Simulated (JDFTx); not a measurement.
Wanted: the native input for a JDFTx 1.7.0 (patched build) run.

```
Task                                    : single point
Functional                              : PBE0 (exact-exchange share 0.3)
Potentials or basis                     : PseudoDojo-SR-PBE-0.5-standard with smoothed tails
Cutoff                                  : 599 eV
Density cutoff                          : 4789 eV
k mesh                                  : 3 × 3 × 3
Occupations                             : fermi-dirac, width 0.05 eV
Spin                                    : no spin polarisation
Share of exact exchange                 : 0.3
Local potential set to -Z/r beyond      : 6 bohr
Bands                                   : 9
Density cutoff over wavefunction cutoff : 8
Max SCF steps                           : 100
SCF threshold on the energy             : 1e-07 Ha
Solver of the electrons                 : scf
Further solve for the empty bands       : yes
```

The system is AlP.

```
P Al
1.0
     0.00000    2.72550    2.72550
     2.72550    0.00000    2.72550
     2.72550    2.72550    0.00000
P Al
1 1
Direct
  0.75000 0.75000 0.75000
  0.00000 0.00000 0.00000
```

One way to write it, as run:

AlP.in

```
include AlP.lattice
coords-type Lattice
include AlP.ionpos

ion-species pseudo/P.upf
ion-species pseudo/Al.upf
elec-cutoff 22 176
elec-ex-corr hyb-PBE0
exchange-parameters 0.3
kpoint-folding 3 3 3
elec-smearing Fermi 0.0018374661
elec-n-bands 9
electronic-SCF nIterations 100 energyDiffThreshold 1e-07
electronic-minimize nIterations 30 energyDiffThreshold 1e-7
converge-empty-states yes
forces-output-coords Cartesian

dump-name run.$VAR
dump End Ecomponents EigStats BandEigs Kpoints Forces Stress
```

AlP.lattice

```
lattice \
    0.0000000000     5.1504485527     5.1504485527 \
    5.1504485527     0.0000000000     5.1504485527 \
    5.1504485527     5.1504485527     0.0000000000
```

AlP.ionpos

```
ion P      0.7500000000     0.7500000000     0.7500000000 1
ion Al     0.0000000000     0.0000000000     0.0000000000 1
```

Potentials or basis: PseudoDojo-SR-PBE-0.5-standard with smoothed tails.

The run is started by

```bash
$ jdftx -c 1 -i AlP.in -o AlP.out
```

Results of the run:

The pressure is 2.8 GPa and the band gap on the k mesh is 4.03 eV, indirect (least direct gap 5.51 eV). The loewdin charges are P -0.41; Al +0.48 e.

Caveat: the k mesh is coarse (spacing up to 0.67 Å⁻¹), so the values aren't converged, least of all with exact exchange; the empty levels aren't tightly converged; the hybrid runs on potentials with a model core; the potentials were made for another functional, which shifts forces and pressure; an odd mesh through Γ misses points on the zone boundary, where band edges often lie.

Wall time 6.3 min on 1 thread of Arm Neoverse V1, on a shared host, peak memory 0.12 GiB.
